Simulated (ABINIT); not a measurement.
Crystal: NbB2.

```
Nb B
1.0
     3.08600    0.00000    0.00000
    -1.54300    2.67255    0.00000
     0.00000    0.00000    3.30600
Nb B
1 2
Direct
  0.00000 0.00000 0.00000
  0.66667 0.33333 0.50000
  0.33333 0.66667 0.50000
```

Program: ABINIT 10.8.3 (patched build). Alike in all runs: potentials or basis JTH PAW PBE v2.0; cell as given; cutoff (eV) 435; smearing fermi-dirac 0.05 eV. Hardware: 1 thread of Intel(R) Xeon(R) Processor @ 2.50GHz (Skylake/Cascade Lake) (shared host).

**Question.** Order these runs on this cell by their wall time, lowest first.
A. task band structure; level PW91; spin off; k mesh 10 × 10 × 8; mesh quality not flagged
B. task band structure; level revPBE; spin SOC, no magnetisation; k mesh 10 × 10 × 8; mesh quality not flagged
C. task single point; level PBEsol; spin off; k mesh 4 × 4 × 3; mesh quality coarse

**Answer.** C (25 s), A (75 s), B (300 s).

Caveats: some runs use coarse meshes; the atomic spheres overlap.
